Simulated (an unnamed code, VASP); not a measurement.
## One calculation of GeN3, two programs

```
Ge N
1.0
     0.00000    2.82283    2.82283
     2.82283    0.00000    2.82283
     2.82283    2.82283    0.00000
Ge N
1 3
Direct
  0.00000 0.00000 0.00000
  0.25000 0.25000 0.25000
  0.75000 0.75000 0.75000
  0.50000 0.50000 0.50000
```

Alike in both runs: task single point; functional PBEsol; k mesh 6 × 6 × 6; occupations gaussian, width 0.1 eV; no spin polarisation.

```csv
,VASP,unnamed code
version,VASP 6.6.1,unnamed code
potentials or method,"VASP PAW PBE potentials, release 64 (Ge_d, N)","scalar-relativistic, plane waves, PAW"
plane-wave cutoff (eV),520,420
valence electrons in the cell,29,29
```

```tsv
	VASP	unnamed code	unnamed code less VASP
gap on the k mesh at the Fermi level (eV)	none	none	-
pressure (GPa)	-28.4	-28.4	+0.03
```

A gap of «none» marks a metal or a gap that the smearing closes.

Caveats: so large a pressure means that the cell lies far from this level's equilibrium, or that cutoff or potentials fall short (VASP); the potentials were made for another functional, which shifts forces and pressure (VASP).

Cost of the runs:

|  | VASP | unnamed code |
| --- | --- | --- |
| wall time | not given | 2.8 s |
| run on | 1 core | 1 thread |
| processor | Intel Xeon Platinum 8488C (Sapphire Rapids) | not recorded |
| launch command | `mpirun -np 1 vasp_std > vasp.out` | `dft run input.yaml --threads 1 --pin off --max-ram 1331MiB --backend cpu --events-out ev --progress --plain --runs-dir out` |

Each run was timed once on a host shared with other jobs, which can slow it. A run may also have computed things that aren't shown. The unnamed code was a development build.
